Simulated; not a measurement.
**LiTi3NbP6O24 — 49Ti NMR of the central transition**

Cell: a Materials Project structure (computed, not necessarily an observed phase).

Space group R3:H (No. 146); a = 8.6687, c = 21.9806 Å, γ = 120.00°.

```csv
site,Wyckoff,site symmetry,x,y,z
Li,3a,3.,0.0000,0.0000,0.0054
Ti2,3a,3.,0.0000,0.0000,0.1452
Ti3,3a,3.,0.0000,0.0000,0.3603
Ti4,3a,3.,0.0000,0.0000,0.6403
Nb,3a,3.,0.0000,0.0000,0.8562
P6,9b,1,0.6206,0.6633,0.4140
P9,9b,1,0.6700,0.0525,0.5849
O12,9b,1,0.8310,0.0266,0.3077
O14,9b,1,0.6406,0.4966,0.4201
O16,9b,1,0.8047,0.8313,0.4093
O17,9b,1,0.5308,0.6863,0.4726
O21,9b,1,0.6880,0.1595,0.5265
O22,9b,1,0.5013,0.8617,0.5795
O27,9b,1,0.8333,0.0298,0.5906
O32,9b,1,0.8027,0.8304,0.6925
```

One atom of each set is listed; the run and its k-mesh use a cell of 35 atoms with edges of 8.87, 8.87, 8.87 Å.

Level of theory: DFT, PBE, plane waves and PAW, scalar-relativistic, 420 eV cutoff, Γ-centred 3×3×3 k-points, Fermi–Dirac smearing 0.02 eV.

49Ti has I = 7/2 and Q = 247.0 mb (Pyykkö 2018); at 23.5 T its Larmor frequency is ν₀ = 56.5 MHz. Only the quadrupole interaction is simulated: positions count from each site's isotropic chemical shift, and J coupling is left out, as are shift anisotropy and dipolar coupling, which fast spinning averages.

Question: Simulate the second-order pattern (fast magic-angle spinning, Gaussian broadening 0.08 kHz) of site Ti3 (6 O at 1.92–1.97 Å).

Answer: The calculation gives C_Q = 5.39 MHz and η = 0.00, so ν_Q = 0.385 MHz and the centre of gravity lies at -23.2 ppm (-1.31 kHz).

```tsv
offset (kHz)	height
-3.408	0
-3.308	1
-3.208	4
-3.107	4
-3.007	4
-2.907	5
-2.806	5
-2.706	5
-2.605	5
-2.505	5
-2.405	5
-2.304	5
-2.204	6
-2.104	25
-2.003	77
-1.903	48
-1.803	39
-1.702	35
-1.602	32
-1.501	31
-1.401	31
-1.301	31
-1.200	31
-1.100	32
-1.000	33
-0.899	36
-0.799	40
-0.698	47
-0.598	63
-0.498	100
-0.397	15
-0.297	0
```

An axis of threefold or higher order runs through Ti3, so V_zz lies along it and η is zero.

The largest force is 0.6 eV/Å, so the atoms aren't at the calculated equilibrium and relaxing them would move these values.

Hardware: 1 thread of Arm Neoverse V2 (aarch64; 8 cores open to the job, memory cap 2.5 GiB, no GPU), a shared host with a load of 0.3 a core. Wall time 91 s, CPU time 91 s, peak memory 1 GiB.
